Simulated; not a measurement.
The following input was run with an electronic-structure code.

```yaml
crystal:
  lattice:
    - [4.1346614539, 0.0, 0.0]
    - [0.0, 4.1346614539, 0.0]
    - [0.0, 0.0, 4.1346614539]
  atoms:
    - { symbol: Ba, position: [0.0, 0.0, 0.0] }
    - { symbol: Cd, position: [0.5, 0.5, 0.5] }
basis:
  ecutwfc: 420
kpoints:
  mp_grid: { grid: [10, 10, 10] }
hamiltonian:
  xc: pbesol
scf:
  occupations: { method: gaussian, width: 0.1 }
output:
  forces: true
  stress: true
  eigenvalues: true
```

Run as
```bash
dft run input.yaml --threads 1 --pin off --max-ram 1331MiB --backend cpu --events-out ev --progress --plain --runs-dir out
```

Theory: DFT PBEsol, scalar-relativistic, plane waves, PAW.

From the run's log, abridged (final results; tables in files aren't shown):

```
SCF 1 converged in 6 iterations: F = -14047.289461 eV  dr2 = 2.95e-8
SCF converged after 6 iterations
Free energy (F): -14047.289461 eV
Harris-Foulkes:  -14047.289461 eV  (|F-HF|=1.11e-8)
Internal energy: -14047.280924 eV  (E = F + TS)
E sigma→0 (E₀):  -14047.285192 eV
Entropy (-TS):   -0.008537 eV (-4.269 meV/atom)
Fermi energy:    9.564160 eV
--- Per-component energies (eV) ---
  E_band       = -529.209630
  E_kinetic    = 673.804509
  E_local      = -4216.139404  (includes V_loc(G=0)·N_el)
  E_nonlocal   = 92.877651
  E_hartree    = 1925.636860
  E_xc         = -342.257416
  E_vxc        = -356.593645  (∫ρ·V_xc dr)
  E_paw        = -9152.781504  (= ΣΔE_a)
  E_vpaw       = -574.421426  (= ΣTr[D̂ρ^β])
  E_aug_tail   = 0.000010  (compensation charges beyond the density's cutoff)
  E_ewald      = -3028.915022
  E_core_change = 0.493393  (= ΣΔE_core)
  E_smearing   = -0.008537  (= −TS)
--- Forces (eV/Å), atoms counted from 1 ---
  atom   1  Ba     0.00000000     0.00000000     0.00000000
  atom   2  Cd     0.00000000     0.00000000     0.00000000
--- Stress (GPa, compression-positive) ---
        0.270692       0.000000       0.000000
        0.000000       0.270692       0.000000
        0.000000       0.000000       0.270692
  P = ⅓ Tr σ = 0.2707 GPa (2.707 kbar)
--- Band table (eV; the first three rows and the last of 56) ---
  k-point 0: bands = ["-92.9629", "-54.0364", "-54.0364", "-54.0364", "-18.6177", "-3.6164", "-3.6164", "-3.6164", "0.9891", "0.9891", "1.1033", "1.1033", "1.1033", "4.3095", "10.2275", "10.2275", "13.3199", "13.3199", "13.3199"]
  k-point 1: bands = ["-92.9629", "-54.0364", "-54.0364", "-54.0364", "-18.6140", "-3.6793", "-3.6128", "-3.6128", "0.9913", "1.0050", "1.1042", "1.1044", "1.1044", "4.4425", "10.2230", "10.2589", "12.9095", "12.9095", "12.9925"]
  k-point 2: bands = ["-92.9629", "-54.0365", "-54.0364", "-54.0364", "-18.6043", "-3.8378", "-3.6032", "-3.6032", "0.9971", "1.0464", "1.1065", "1.1075", "1.1075", "4.8174", "9.9423", "10.3461", "12.2648", "12.2648", "12.7689"]
  k-point 55: bands = ["-92.9629", "-54.0366", "-54.0366", "-54.0366", "-18.5059", "-4.0360", "-4.0360", "-4.0360", "1.1210", "1.1210", "1.1210", "1.2210", "1.2210", "8.2468", "8.3765", "8.3765", "8.3765", "14.9991", "14.9991"]
```

The run converged.

Timing: the PBEsol single point behind this (2 atoms in its input) took 2 s on one thread (processor not recorded). The program was a development build.
